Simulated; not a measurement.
# SrFe2As2 (I4/mmm): which electronic and magnetic state is lowest

The task here is to estimate one member of a computed series from the others.

Computed with an electronic-structure code (DFT r²SCAN, scalar-relativistic, plane waves, PAW, unless a step's input says otherwise).

1 further run of the same task is left out (set aside as unsound or not needed). Runs told in other sessions of the task aren't counted.

## The structure to begin with

Symmetry: I4/mmm, No. 139, tetragonal system. The conventional cell has a = 3.892 Å, b = 3.892 Å, c = 12.908 Å, α = 90.00°, β = 90.00°, γ = 90.00°. Sr (site symmetry 4/mmm) is surrounded by 8 As at 3.24 Å. Fe (site symmetry -4m2) has 4 As at 2.47 Å and 4 Fe at 2.75 Å in its first shell of neighbours. As (site symmetry 4mm) has 4 Fe at 2.47 Å and 4 Sr at 3.24 Å in its first shell of neighbours.

Structure file:

```xyz
5
Lattice="0.0000 2.7519 6.4539 2.7519 0.0000 6.4539 2.7519 2.7519 0.0000" Properties=species:S:1:pos:R:3 pbc="T T T"
Sr    0.0000    0.0000    0.0000
Fe    4.1278    4.1278    9.6808
Fe    1.3759    1.3759    3.2269
As    2.7519    2.7519    4.7458
As    2.7519    2.7519    8.1620
```

An earlier run at r²SCAN left this cell at 19.550 Å³/atom and 0.00 GPa (8×8×8 mesh), metallic, spin moments in the atoms' spheres Fe 2.99 μB.

Set-up of the first run:

input.yaml

```yaml
crystal:
  lattice:
    - [0.0, 2.7518902683, 6.4538961481]
    - [2.7518902683, 0.0, 6.4538961481]
    - [2.7518902683, 2.7518902683, 0.0]
  atoms:
    - { symbol: Sr, position: [0.0, 0.0, 0.0] }
    - { symbol: Fe, position: [0.75, 0.75, 0.75] }
    - { symbol: Fe, position: [0.25, 0.25, 0.25] }
    - { symbol: As, position: [0.367669741, 0.367669741, 0.632330259] }
    - { symbol: As, position: [0.632330259, 0.632330259, 0.367669741] }
basis:
  ecutwfc: 500
  ecutrho_ratio: 4
kpoints:
  mp_grid: { grid: [8, 8, 8] }
hamiltonian:
  xc: r2scan
scf:
  occupations: { method: gaussian, width: 0.05 }
output:
  forces: true
  stress: true
  eigenvalues: true
```

Command:

```sh
$ dft run input.yaml --threads 4 --pin off --max-ram 7168MiB --backend cpu --events-out ev --progress --plain --runs-dir out
```

Among the steps run: No spin polarisation; Antiferromagnetic in the cell, signs +-; Small parallel starting moments.

One of the session's tables, all rows but one given; the rest of the session is left out.

It belongs to the step «The magnetic starts side by side». 

```
                                  start  from the base state (meV/atom)  pressure (GPa)
                          ferromagnetic                             0.0            0.00
                   no spin polarisation                           349.0          -10.61
antiferromagnetic in the cell, signs +-                               ?               ?
        small parallel starting moments                             0.0            0.00
```

Estimate the missing values for antiferromagnetic in the cell, signs +-.

As computed: from the base state (meV/atom): 28.1; pressure (GPa): 0.21. In the column «from the base state (meV/atom)» it lies between small parallel starting moments (0.0) and no spin polarisation (349.0).

To keep in mind: Only a few orders and starts were tried, so a lower state isn't excluded. Warnings in the runs' records: stability check not made.

Wall-clock times with 5 atoms in the input, where recorded: r2SCAN single point (3 runs), 11 to 72 s each; r2SCAN fixed-volume relaxation, 69 s. They ran on 4 threads of Arm Neoverse V2. Each time covers all that its run computed. The hosts were shared with other jobs. The program was a development build.
